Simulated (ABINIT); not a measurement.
Input of an ABINIT 10.8.3 (patched build) run:

File run.abi:

```
ndtset 2

pp_dirpath "./"
pseudos "Rh.upf, Nb.upf"

acell 3*1.0 Angstrom
rprim
     2.8420000000     0.0000000000     0.0000000000
     0.0000000000     2.8420000000     0.0000000000
     0.0000000000     0.0000000000     3.8090000000
ntypat 2
znucl 45 41
natom 2
typat 1 2
xred
     0.5000000000     0.5000000000     0.5000000000
     0.0000000000     0.0000000000     0.0000000000

ecut 1197.300995 eV

ixc -116133

occopt 3
tsmear 0.00183747

nstep 100

iomode 3
prtwf 0
prteig 0
prtebands 0
enunit 1
prtden1 1
prtvha1 1
prtvclmb1 1
prtpot1 1
prtelf1 1

kptopt1 1
ngkpt1 9 9 7
nshiftk1 1
shiftk1 0.0 0.0 0.0
nband1 19
tolvrs1 1.0e-10

iscf2 -2
getden2 1
nband2 25
nbdbuf2 4
tolwfr2 1.0e-11
kptopt2 -7
ndivsm2 8
prteig2 1
prtvol2 -3
kptbounds2
     0.0000000000     0.0000000000     0.0000000000
     0.0000000000     0.5000000000     0.0000000000
     0.5000000000     0.5000000000     0.0000000000
     0.0000000000     0.0000000000     0.0000000000
     0.0000000000     0.0000000000     0.5000000000
     0.0000000000     0.5000000000     0.5000000000
     0.5000000000     0.5000000000     0.5000000000
     0.0000000000     0.0000000000     0.5000000000
```

Potentials or basis: PseudoDojo NC SR PBEsol v0.4.1 standard.

Command:

```bash
$ abinit run.abi > log 2>&1
```

**Question.** Predict the pressure.

**Answer.** -0.8 GPa.

**Question.** Predict the band gap on the k mesh.

**Answer.** None (metal or under the smearing width).

Stress tensor (GPa, compression positive):
```
-1.98  0.00  0.00
 0.00 -1.98  0.00
 0.00  0.00  1.48
```

Run time: the PBEsol band structure behind this (2 atoms in its input) took 3 min (wall time) on one thread of Arm Neoverse V2. The host was shared with other jobs.
